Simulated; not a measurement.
# SCF questions for YF₃

The cell (16 atoms) is YF₃ as a measured crystal structure (space group Pnma). Source: COD entry 9017377; it may be a high-temperature, high-pressure or metastable form.

```
Y F
1.0
     6.35370    0.00000    0.00000
     0.00000    6.85450    0.00000
     0.00000    0.00000    4.39530
Y F
4 12
Direct
  0.36730 0.25000 0.05910
  0.13270 0.75000 0.55910
  0.86730 0.25000 0.44090
  0.63270 0.75000 0.94090
  0.52270 0.25000 0.59100
  0.97730 0.75000 0.09100
  0.02270 0.25000 0.90900
  0.47730 0.75000 0.40900
  0.16520 0.06430 0.37550
  0.33480 0.93570 0.87550
  0.66520 0.43570 0.12450
  0.83480 0.56430 0.62450
  0.83480 0.93570 0.62450
  0.66520 0.06430 0.12450
  0.33480 0.56430 0.87550
  0.16520 0.43570 0.37550
```

Numbers behind element symbols give the atom's place in this list.

All numbers below come from DFT, PBE, PAW, plane waves, scalar-relativistic in a development build ahead of 0.2.0.

| Item | Value |
| --- | --- |
| Plane-wave cutoff | 420 eV |
| k-point mesh | 3×3×5 (Γ-centred) |
| Occupations | Fermi–Dirac smearing, 0.02 eV |
| Spin | off |

The starting density is a sum of atomic densities corrected by a trained network, so it is already close to self-consistency.

Gaps of semilocal functionals run low against measured ones.

Default run: converged in 6 iterations, with a gap of 7.92 eV on the k-mesh. The search for lower states is off, and runs that name a mixer don't switch to direct minimisation.

Q: Change to Broyden, β 2.0, history 8 (limit 70 iterations). Does it converge, and to what?

A: Input refused. invalid value for `scf.mixing.beta`: must be finite and in (0, 1]; got 2

Q: Change to MSR1 mixing, preconditioner LDOS (limit 70 iterations). Does it converge, and to what?

A: Converged in 6 iterations: the same free energy.

Q: What happens with Fermi–Dirac smearing, width 0.05 eV (limit 70 iterations)?

A: Converged in 6 iterations: free energy unchanged, zero-width estimate unchanged.

Q: Change to Fermi–Dirac width 0.001 eV, no switch to direct minimisation (limit 70 iterations). Does it converge, and to what?

A: Converged in 6 iterations: free energy unchanged, zero-width estimate unchanged.

Q: What happens with Anderson, β 0.2, history 12, no preconditioner (limit 70 iterations)?

A: Converged in 7 iterations: the same free energy.

The run was started with:
```sh
dft run input.yaml --threads 2 --pin off --max-ram 5120MiB --backend cpu --events-out ev --progress --plain --runs-dir out
```

Machine: 2 threads of Intel(R) Xeon(R) Processor @ 2.50GHz (Skylake/Cascade Lake), with other jobs on the host.

Q: Estimate the wall time and peak memory of the default run on this machine.

A: 17 s, 0.58 GiB (6 iterations, 12 k-points after symmetry).
